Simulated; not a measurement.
Crystal: Ti2O.

```
Ti O
1.0
     2.91940    0.00000    0.00000
    -1.45970    2.52827    0.00000
     0.00000    0.00000    4.71300
Ti O
2 1
Cartesian
  0.0000 1.6855 3.3993
  1.4597 0.8428 1.3137
  0.0000 0.0000 0.0000
```

- Program: an electronic-structure code
- Task: single point
- Functional: PBE
- Potentials or basis: built-in PAW
- Cutoff: 420 eV (not typed: the program's choice for these potentials)
- k mesh: 10 × 10 × 6
- Occupations: fermi-dirac, width 0.05 eV
- Spin: no spin polarisation

On this cell: pressure 11.9 GPa; largest force 1.108 eV/Å; band gap on the k mesh none (metal or under the smearing width).

The same run follows on a disturbed copy (atoms moved at random, drawn with an rms of 0.05 Å):

```
CELL_PARAMETERS angstrom
2.91940 0.00000 0.00000
-1.45970 2.52827 0.00000
0.00000 0.00000 4.71300
ATOMIC_POSITIONS crystal
Ti 0.34209 0.66171 0.72915
Ti 0.67207 0.34325 0.28370
O 0.01266 0.01127 0.00122
```

Task: What does the disturbed cell give?

Result: The energy (extrapolated to zero smearing) moves by -1.4 meV/atom; pressure 12.0 GPa; largest force 1.113 eV/Å; band gap on the k mesh none (metal or under the smearing width).

Forces on the atoms (eV/Å):
```
Ti  -0.079  0.212  0.774
Ti   0.109 -0.005 -1.108
O   -0.030 -0.207  0.334
```

Stress tensor (GPa, compression positive):
```
10.44 -0.31  0.09
-0.31 10.01 -0.31
 0.09 -0.31 15.63
```

Caveats: semilocal functionals often make such compounds metallic where correlation or magnetic order opens a gap, which also shifts bond lengths; forces of over 1 eV/Å show positions far from the minimum, so gaps and moduli don't describe the material at rest (some runs).

Cost: of two timed runs behind this (PBE single point; inputs of 3 atoms), the shorter took 1.9 s of wall time and the longer 11 s, on one thread of Intel Xeon at 2.3 GHz. Launch command: `dft run input.yaml --threads 1 --pin off --max-ram 3584MiB --backend cpu --events-out ev --progress --plain --runs-dir out`. The hosts were shared, and the program was a development build.
